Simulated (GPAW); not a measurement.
Crystal: MgSe.

```
Se Mg
1.0
     4.22147    0.00000    0.00000
    -2.11073    3.65590    0.00000
     0.00000    0.00000    6.81672
Se Mg
2 2
Direct
  0.33333 0.66667 0.37669
  0.66667 0.33333 0.87669
  0.33333 0.66667 0.99831
  0.66667 0.33333 0.49831
```

The cell comes from a database or a generator and needn't be the stable form of this composition.

Base run:

| Item | Value |
| --- | --- |
| Program | GPAW 26.7.0 |
| Functional | LDA |
| Potentials or basis | the program's PAW data sets (release 1.2.1) made for this functional |
| Cutoff | 800 eV |
| Basis | pw |
| k mesh | 6 × 6 × 3 |
| Occupations | fermi-dirac, width 0.05 eV |
| Spin | no spin polarisation |

Its results: band gap on the k mesh 2.40 eV, direct; pressure -1.8 GPa; largest force 0.008 eV/Å.

Question: The run is repeated on the same cell with these changes: functional from LDA to PBEsol; potentials or basis from the program's PAW data sets (release 1.2.1) made for this functional to PAW data sets generated in the run's folder for this functional. What comes out?

Answer: Band gap on the k mesh 2.53 eV, direct; pressure -0.2 GPa; largest force 0.012 eV/Å.

Not every run made on this cell is shown here.

Wall-clock times with 4 atoms in the input: PBEsol band structure, 4.8 min; LDA band structure, 5.9 min. They ran on one thread of Intel Xeon at 2.7 GHz. This isn't a like-for-like benchmark. The hosts were shared with other jobs.
